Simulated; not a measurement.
BaH2 (Pnma) from a database structure at its r2SCAN geometry, run at 3 levels of theory. (Simulation; no magnetic order is allowed.)

The PBE+SOC input:
```yaml
crystal:
  lattice:
    - [6.8059993869, 0.0, 0.0]
    - [0.0, 4.1511103133, 0.0]
    - [0.0, 0.0, 7.8566848493]
  atoms:
    - { symbol: Ba, position: [0.7609270012, 0.25, 0.3866180137] }
    - { symbol: Ba, position: [0.2390729988, 0.75, 0.6133819863] }
    - { symbol: Ba, position: [0.2609270012, 0.25, 0.1133819863] }
    - { symbol: Ba, position: [0.7390729988, 0.75, 0.8866180137] }
    - { symbol: H, position: [0.5282384675, 0.25, 0.680762037] }
    - { symbol: H, position: [0.4717615325, 0.75, 0.319237963] }
    - { symbol: H, position: [0.0282384675, 0.25, 0.819237963] }
    - { symbol: H, position: [0.9717615325, 0.75, 0.180762037] }
    - { symbol: H, position: [0.3543481747, 0.75, 0.9290762427] }
    - { symbol: H, position: [0.6456518253, 0.25, 0.0709237573] }
    - { symbol: H, position: [0.8543481747, 0.75, 0.5709237573] }
    - { symbol: H, position: [0.1456518253, 0.25, 0.4290762427] }
kpoints:
  mp_grid: { grid: [4, 6, 4] }
  band_path:
    path:
      - [0.0, 0.0, 0.0]
      - [0.5, 0.0, 0.0]
      - [0.5, 0.5, 0.0]
      - [0.0, 0.5, 0.0]
      - [0.0, 0.0, 0.5]
      - [0.5, 0.0, 0.5]
      - [0.5, 0.5, 0.5]
      - [0.0, 0.5, 0.5]
      - [0.28125, 0.0, 0.0]
      - [0.416667, 0.346354, 0.0]
      - [0.0, 0.0, 0.3]
    npoints: 1
hamiltonian:
  xc: pbe
scf:
  occupations: { method: fixed }
  n_extra_bands: 14
magnetization:
  noncollinear: true
  spin_orbit: true
output:
  forces: true
  stress: true
  eigenvalues: true
  write_density: true
  write_potential: true
  elf: true
  volumetric_format: npy
```

Main results, then, where recorded, the levels near the gap in eV from the Fermi energy (columns number the bands from 0), one row a point of the path (Γ, X, S, Y, Z, U, R, T, Γ–X (0.56), (0.417, 0.346, 0), Γ–Z (0.60)):
```
Crystal: 12 atoms, lattice volume = 221.971 Å³
Symmetry: 8 space group operations + 8 with time reversal
Magnetic group: BNS 62.442 (UNI 540)
```
```
Basis set: ecut = 420 eV, 4329 PW (Γ)
Bands: 62, of which v1, the nominal top of the filled ones, is band 48 counted from 1 (47 counted from 0)
k-points: 36 of 96
Free energy (F): -23950.311680 eV
Fermi energy:    4.712547 eV
--- Forces (eV/Å), atoms counted from 1 ---
  atom   1  Ba    -0.00100      0.00000      0.01629
  atom   2  Ba      0.00100      0.00000    -0.01629
  atom   3  Ba    -0.00100      0.00000    -0.01629
  atom   4  Ba      0.00100      0.00000      0.01629
  atom   5  H       0.00263      0.00000    -0.00309
  atom   6  H     -0.00263      0.00000      0.00309
  atom   7  H       0.00263      0.00000      0.00309
  atom   8  H     -0.00263      0.00000    -0.00309
  atom   9  H       0.00595      0.00000    -0.00251
  atom  10  H     -0.00595      0.00000      0.00251
  atom  11  H       0.00595      0.00000      0.00251
  atom  12  H     -0.00595      0.00000    -0.00251
--- Stress (GPa, compression-positive) ---
        0.077281       0.000000       0.000000
        0.000000       0.033756       0.000000
        0.000000       0.000000      -0.023907
  P = ⅓ Tr σ = 0.0290 GPa (0.290 kbar)
```
```tsv
band_38	band_39	band_40	band_41	band_42	band_43	band_44	band_45	band_46	band_47	band_48	band_49	band_50	band_51	band_52	band_53
-0.948	-0.948	-0.717	-0.717	-0.540	-0.540	-0.207	-0.207	-0.021	-0.021	3.601	3.601	3.982	3.982	4.135	4.135
-1.297	-1.297	-0.570	-0.570	-0.570	-0.570	-0.065	-0.065	-0.065	-0.065	3.403	3.403	3.403	3.403	3.911	3.911
-1.129	-1.129	-0.735	-0.735	-0.735	-0.735	-0.676	-0.676	-0.676	-0.676	3.250	3.250	3.250	3.250	3.261	3.261
-1.116	-1.116	-0.843	-0.843	-0.843	-0.843	-0.795	-0.795	-0.795	-0.795	3.419	3.419	3.419	3.419	3.671	3.671
-1.017	-1.017	-0.488	-0.488	-0.488	-0.488	-0.261	-0.261	-0.261	-0.261	3.402	3.402	3.402	3.402	3.804	3.804
-1.453	-1.453	-0.660	-0.660	-0.660	-0.660	-0.329	-0.329	-0.329	-0.329	3.409	3.409	3.409	3.409	3.511	3.511
-1.348	-1.348	-0.594	-0.594	-0.594	-0.594	-0.593	-0.593	-0.593	-0.593	3.511	3.511	3.511	3.511	3.526	3.526
-1.221	-1.221	-1.124	-1.124	-1.124	-1.124	-0.469	-0.469	-0.469	-0.469	3.599	3.599	3.599	3.599	4.347	4.347
-1.184	-1.184	-0.593	-0.593	-0.470	-0.470	-0.266	-0.266	0.000	0.000	3.620	3.620	3.689	3.689	3.783	3.783
-0.991	-0.991	-0.851	-0.851	-0.744	-0.744	-0.643	-0.643	-0.497	-0.497	2.848	2.848	3.020	3.020	3.836	3.836
-0.853	-0.853	-0.621	-0.621	-0.456	-0.456	-0.286	-0.286	-0.120	-0.120	3.303	3.303	3.813	3.813	3.868	3.868
```

The PBE+SOC gap is indirect, 2.85 eV (Γ–X (0.56 of the way from Γ) to k = (0.417, 0.346, 0)), below the direct gap of 3.35 eV at k = (0.417, 0.346, 0).

Problem. Another run on the same cell gave
```
Basis set: ecut = 420 eV, 4329 PW (Γ)
Bands: 31, of which v1, the nominal top of the filled ones, is band 24 counted from 1 (23 counted from 0)
k-points: 12 of 16
hybrid outer 1: dexx = +1.300e-2 eV, tail = 1.28e-5 eV
hybrid outer 2: dexx = +3.332e-7 eV, tail = 1.36e-8 eV, Δε = 4.57e-4 eV, ΔF = 5.54e-4 eV/Å
Free energy (F): -23951.457899 eV
Fermi energy:    4.056623 eV
--- Forces (eV/Å), atoms counted from 1 ---
  atom   1  Ba      0.00088      0.00000      0.01667
  atom   2  Ba    -0.00088      0.00000    -0.01667
  atom   3  Ba      0.00088      0.00000    -0.01667
  atom   4  Ba    -0.00088      0.00000      0.01667
  atom   5  H       0.00092      0.00000    -0.00696
  atom   6  H     -0.00092      0.00000      0.00696
  atom   7  H       0.00092      0.00000      0.00696
  atom   8  H     -0.00092      0.00000    -0.00696
  atom   9  H       0.00421      0.00000      0.00015
  atom  10  H     -0.00421      0.00000    -0.00015
  atom  11  H       0.00421      0.00000    -0.00015
  atom  12  H     -0.00421      0.00000      0.00015
--- Stress (GPa, compression-positive) ---
       -0.014056       0.000000       0.000000
        0.000000      -0.166654       0.000000
        0.000000       0.000000      -0.161814
  P = ⅓ Tr σ = -0.1142 GPa (-1.142 kbar)
```
```tsv
band_19	band_20	band_21	band_22	band_23	band_24	band_25	band_26
-1.033	-0.732	-0.629	-0.252	0.000	4.647	5.013	5.237
-1.362	-0.610	-0.610	-0.091	-0.091	4.435	4.435	4.976
-1.233	-0.787	-0.787	-0.787	-0.787	4.256	4.256	4.256
-1.197	-0.906	-0.906	-0.902	-0.902	4.435	4.435	4.677
-1.093	-0.508	-0.508	-0.283	-0.283	4.426	4.426	4.852
-1.597	-0.689	-0.689	-0.339	-0.339	4.416	4.416	4.562
-1.446	-0.664	-0.664	-0.664	-0.664	4.524	4.524	4.524
-1.318	-1.190	-1.190	-0.556	-0.556	4.626	4.626	5.470
-1.246	-0.631	-0.531	-0.298	-0.004	4.655	4.738	4.838
-1.076	-0.892	-0.814	-0.674	-0.613	3.827	4.009	4.883
-0.896	-0.637	-0.503	-0.332	-0.115	4.320	4.853	4.925
```
Which level of theory and mesh gave it?

Solution. It is HSE06, judged by the exchange loop and the size of the gap (a near hybrid could fit too), on 2×4×2; the blocks that differ from the first input, but for the band path:
```yaml
kpoints:
  mp_grid: { grid: [2, 4, 2] }
hamiltonian:
  xc: hse06
scf:
  occupations: { method: fixed }
  n_extra_bands: 7
```
(magnetization left out)
With HSE06 the valence top lies at Γ and the conduction bottom at k = (0.417, 0.346, 0), 3.83 eV higher; the smallest vertical gap, at Γ–Z (0.60 of the way from Γ), is 4.43 eV. The mean stress, -0.1 GPa, is small, and the program warns that its thresholds are loose for a hybrid's stress.

PBE0. Against the first input these blocks differ (the band path and keys that only write files left aside):
```yaml
kpoints:
  mp_grid: { grid: [2, 4, 2] }
hamiltonian:
  xc: pbe0
scf:
  occupations: { method: fixed }
  n_extra_bands: 7
```
(magnetization left out)

```
Basis set: ecut = 420 eV, 4329 PW (Γ)
Bands: 31, of which v1, the nominal top of the filled ones, is band 24 counted from 1 (23 counted from 0)
k-points: 12 of 16
Exchange kernel: α = 0.2500, full range, Wigner–Seitz truncation, v(0) = 7950.6880 eV·Å³, q-mesh 2×4×2
hybrid outer 1: dexx = +2.038e-2 eV, tail = 3.22e-5 eV
hybrid outer 2: dexx = +1.317e-6 eV, tail = 2.80e-8 eV, Δε = 6.01e-4 eV, ΔF = 8.44e-4 eV/Å
Free energy (F): -23947.396564 eV
Fermi energy:    3.682893 eV
--- Forces (eV/Å), atoms counted from 1 ---
  atom   1  Ba    -0.00066      0.00000      0.01548
  atom   2  Ba      0.00066      0.00000    -0.01548
  atom   3  Ba    -0.00066      0.00000    -0.01548
  atom   4  Ba      0.00066      0.00000      0.01548
  atom   5  H       0.00031      0.00000    -0.00536
  atom   6  H     -0.00031      0.00000      0.00536
  atom   7  H       0.00031      0.00000      0.00536
  atom   8  H     -0.00031      0.00000    -0.00536
  atom   9  H       0.00331      0.00000      0.00062
  atom  10  H     -0.00331      0.00000    -0.00062
  atom  11  H       0.00331      0.00000    -0.00062
  atom  12  H     -0.00331      0.00000      0.00062
--- Stress (GPa, compression-positive) ---
       -0.024683       0.000000       0.000000
        0.000000      -0.163024       0.000000
        0.000000       0.000000      -0.160575
  P = ⅓ Tr σ = -0.1161 GPa (-1.161 kbar)
```
```tsv
band_19	band_20	band_21	band_22	band_23	band_24	band_25	band_26
-1.062	-0.750	-0.645	-0.265	0.000	5.373	5.737	5.971
-1.398	-0.620	-0.620	-0.099	-0.099	5.158	5.158	5.707
-1.259	-0.807	-0.807	-0.807	-0.807	4.973	4.973	4.973
-1.224	-0.932	-0.932	-0.924	-0.924	5.156	5.156	5.394
-1.114	-0.523	-0.523	-0.293	-0.293	5.148	5.148	5.576
-1.638	-0.702	-0.702	-0.348	-0.348	5.134	5.134	5.290
-1.478	-0.681	-0.681	-0.681	-0.681	5.244	5.244	5.244
-1.348	-1.219	-1.219	-0.575	-0.575	5.351	5.351	6.198
-1.280	-0.644	-0.540	-0.309	-0.007	5.380	5.466	5.564
-1.098	-0.914	-0.836	-0.693	-0.628	4.537	4.722	5.608
-0.915	-0.654	-0.519	-0.346	-0.117	5.035	5.576	5.655
```

The PBE0 gap is indirect, 4.54 eV (Γ to k = (0.417, 0.346, 0)), below the direct gap of 5.15 eV at Γ–Z (0.60 of the way from Γ). The mean stress, -0.1 GPa, is small, and the program warns that its thresholds are loose for a hybrid's stress.

The hybrids run on coarser meshes, which limits their stresses and small splittings of levels.

Totals of different functionals, or with and without spin-orbit coupling, can't be compared.

Only the levels marked +SOC include spin-orbit coupling.

The meshes of the hybrids are coarse, so their gaps aren't converged to the digits shown.

Run times: 6 timed runs behind this (inputs of 12 atoms) needed 5.5 to 31 s of wall time each (median 15 s), on one NVIDIA H100 GPU, with 2 threads of AMD EPYC 7R13 (Zen 3). Of these: PBE band structure, 5.5 s; PBE relaxation, 14 s; r2SCAN relaxation, 16 s; PBE0 single point, 29 s; HSE06 single point, 31 s. This isn't a like-for-like benchmark. The hosts were shared, so the times are rough. The program was a development build.
